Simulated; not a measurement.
Trial inputs on CaGa4

All trials start from this input:

```yaml
crystal:
  lattice:
    - [3.0537854578, -3.0458352409, 0.0]
    - [3.0537854578, 3.0458352409, 0.0]
    - [-3.015425701, 0.0, 5.2853518615]
  atoms:
    - { symbol: Ca, position: [0.0, 0.0, 0.0] }
    - { symbol: Ga, position: [0.39390765, 0.39390765, 0.76930742] }
    - { symbol: Ga, position: [0.60609235, 0.60609235, 0.23069258] }
    - { symbol: Ga, position: [0.75814138, 0.24185862, 0.5] }
    - { symbol: Ga, position: [0.24185862, 0.75814138, 0.5] }
basis:
  ecutwfc: 420
kpoints:
  mp_grid: { grid: [4, 4, 4] }
hamiltonian:
  xc: pbe
scf:
  occupations: { method: gaussian, width: 0.1 }
output:
  forces: true
  stress: true
  eigenvalues: true
```

Command:

```bash
dft run input.yaml --threads 1 --pin off --max-ram 1331MiB --backend cpu --events-out ev --progress --plain --runs-dir out
```

The run converges in 8 SCF iterations on 24 irreducible k-points: pressure 3.01 GPa, largest force 0.119 eV/Å, no gap.

Settings here are deliberately varied, not converged. Each trial's input is given as a difference from the reference's; energies are extrapolated to zero smearing where there is one, and pressure is positive in compression.

Trial 1:

```diff
 basis:
+  ecutrho_ratio: 10
```

The run converges in 8 SCF iterations on 24 irreducible k-points: the reference's energy to 0.01 meV per atom, pressure 3.01 GPa, largest force 0.119 eV/Å, no gap.

Trial 2:

```diff
 kpoints:
-  mp_grid: { grid: [4, 4, 4] }
+  mp_grid: { grid: [2, 2, 2] }
 hamiltonian:
-  xc: pbe
+  xc: revpbe
 scf:
+  mixing: { preconditioner: local_kerker }
+  initial_density: { chi_scale: 0, normalization: atom }
+  convergence: { dr2_threshold: "1e-8 eV" }
+  max_iter: 74
```

The run converges in 9 SCF iterations on 6 irreducible k-points: pressure 4.37 GPa, largest force 0.555 eV/Å. It warns that the SCF threshold is loose for the stress. Forces of revPBE on these PAW sets can be off by 10 %.

Trial 3:

```diff
 kpoints:
-  mp_grid: { grid: [4, 4, 4] }
+  mp_grid: { grid: [2, 2, 1] }
 scf:
+  convergence: { dr2_threshold: "1e-5 eV" }
```

The run converges in 6 SCF iterations on 3 irreducible k-points: energy 357 meV per atom above the reference, pressure 2.45 GPa, largest force 0.858 eV/Å. It warns that the SCF threshold is loose for the forces; that the SCF threshold is loose for the stress.

Trial 4:

```diff
 scf:
-  occupations: { method: gaussian, width: 0.1 }
+  occupations: { method: methfessel_paxton }
```

The run converges in 8 SCF iterations on 24 irreducible k-points: energy 0.25 meV per atom above the reference, pressure 3.00 GPa, largest force 0.127 eV/Å, no gap.

Trial 5:

```diff
 basis:
-  ecutwfc: 420
+  ecutwfc: 280
 scf:
-  occupations: { method: gaussian, width: 0.1 }
+  occupations: { method: fermi_dirac, width: "600 K" }
```

The run converges in 8 SCF iterations on 24 irreducible k-points: energy 277 meV per atom above the reference, pressure 3.55 GPa, largest force 0.060 eV/Å, no gap. It warns that the cutoff lies under the recommended one, 420 eV for these potentials.

Trial 6:

```diff
 basis:
-  ecutwfc: 420
+  ecutwfc: 250
+  xc_grid: 2
 hamiltonian:
-  xc: pbe
+  xc: blyp
 scf:
-  occupations: { method: gaussian, width: 0.1 }
+  occupations: { method: methfessel_paxton, width: 0.03 }
```

The run converges in 9 SCF iterations on 24 irreducible k-points: pressure 6.17 GPa (unreliable at so low a cutoff), largest force 0.157 eV/Å (unreliable too), no gap. It warns that the cutoff lies under the recommended one, 420 eV for these potentials. Forces of BLYP on these PAW sets can be off by 10 %.

Wall time of the runs with 5 atoms in the input: revPBE single point, 4.1 s; BLYP single point, 6.6 s; PBE single point (5 runs), 2.5 to 13 s each. They ran on one thread (processor not recorded). Each time covers all that its run computed. The program was a development build.
